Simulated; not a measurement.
## Ti on an Eu site in EuGa2

Level of theory: PBE, collinear spin, scalar-relativistic; plane waves to 420 eV (PAW set soft_2), k-mesh 3×3×3.

The relaxed host crystal (no gap at this level of theory):

```xyz
6
Lattice="-2.2919 3.7679 3.8789 2.2919 -3.7679 3.8789 2.2919 3.7679 -3.8789" Properties=species:S:1:pos:R:3 pbc="T T T"
Eu    0.0000    1.8839    0.3339
Eu    2.2919    1.8839    3.5450
Ga    2.2919   -0.4410    1.2562
Ga    0.0000    0.4410    5.1351
Ga    0.0000    4.2089    2.6227
Ga    2.2919    3.3269   -1.2562
```

Supercell of 24 atoms, rows of the matrix [[1,-1,0],[-1,-1,-2],[1,2,1]] times the cell vectors; Ti on an Eu site at (0.293, 0.043, 0.250) in fractions of the cell above. Atoms are relaxed at the host's cell, from a start shaken by 0.03 Å near the defect. The cell loses 1 of its 8 Eu, so this is a heavily doped crystal.

Distances from the Ti atom (Å), by shell of the perfect crystal:

```csv
shell,perfect crystal,"relaxed, charge 0"
4 Ga,3.14,2.99
4 Ga,3.28 (3.26 to 3.29),3.17 (3.12 to 3.22)
4 Ga,3.39,3.38
```

| charge | moment of the cell (μB) | moment on Ti (μB) | gap of the cell on the mesh (eV) |
| --- | --- | --- | --- |
| 0 | 51.14 | 1.25 | 0.00 |

Formation energy of the neutral defect: 1.81 eV, taking atoms from and to the elements' standard states (no corrections for gases), so it belongs to those chemical potentials alone.

Caveats: 4f shell without a U, which puts 4f levels too near the Fermi level; open f or d shells may hold a state above the lowest; small supercell, so energies and levels can be off by tenths of an eV; one random start near the defect, so other minima are possible.

Ti is too small for the Eu site, and the Ga cage closes around it only in part. The nearest shell contracts from 3.14 to 2.99 Å, while the outermost barely moves, from 3.39 to 3.38 Å. Even the shortest contacts remain long for Ti–Ga bonds, probably because further contraction would strain the Ga network. This poor fit, together with the loss of a strongly electropositive Eu atom that donates charge to Ga, plausibly accounts for the positive formation energy of 1.81 eV. Eu-poor conditions would lower that cost, whereas equilibrium with Ti–Ga compounds would raise it.

The cell moment of 51.14 μB is dominated by the half-filled 4f shells of the remaining divalent Eu, aligned in parallel. The 1.25 μB on Ti suggests partly filled 3d states that are only moderately broadened by the long Ga contacts, with exchange from the surrounding Eu possibly contributing. The moment therefore doesn't establish that Ti would be magnetic without the Eu spins, nor does it fix an oxidation state in this metallic host.

Wall time of the runs, where recorded: PBE single point (24 atoms), 55 s; PBE cell relaxation (6 atoms), 1.8 min; PBE relaxation (24 atoms), 12 min. They ran on 8 threads of Arm Neoverse V2. Launch command: `dft run input.yaml --threads 8 --pin off --max-ram 14336MiB --backend cpu --events-out ev --progress --plain --runs-dir out`. Each time covers all that its run computed. The machines were shared, and the program was a development build.
